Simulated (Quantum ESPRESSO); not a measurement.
TePtSe:

```xyz
3
Lattice="3.9077 0.0000 0.0000 -1.9538 3.3841 0.0000 0.0000 0.0000 5.3424" Properties=species:S:1:pos:R:3 pbc="T T T"
Pt    0.0000    2.2561    5.3023
Te    0.0000    0.0000    1.3496
Se    1.9538    1.1280    4.0330
```

The cell comes from a database or a generator and needn't be the stable form of this composition.

Base run:

| Item | Value |
| --- | --- |
| Program | Quantum ESPRESSO 7.5 |
| Functional | PBEsol |
| Potentials or basis | GBRV 1.5 PBEsol |
| Cutoff | 612 eV |
| Density cutoff | 4898 eV |
| k mesh | 8 × 8 × 5 |
| Occupations | fermi-dirac, width 0.05 eV |
| Spin | no spin polarisation |

Its results: band gap on the k mesh none (metal or under the smearing width); pressure -1.9 GPa; largest force 0.335 eV/Å.

Question: The run is repeated on the same cell with these changes: functional from PBEsol to LDA; potentials or basis from GBRV 1.5 PBEsol to GBRV 1.5 LDA. What comes out?

Answer: Band gap on the k mesh none (metal or under the smearing width); pressure -3.9 GPa; largest force 0.316 eV/Å.

Caveats: spin-orbit coupling is left out, which moves the levels of the heavy elements (some runs).

Wall time of the runs with 3 atoms in the input: PBEsol single point, 26 s; LDA band structure, 50 s. They ran on 2 MPI ranks of Intel Xeon 6975P-C (Granite Rapids). Each time covers all that its run computed. The hosts were shared with other jobs.
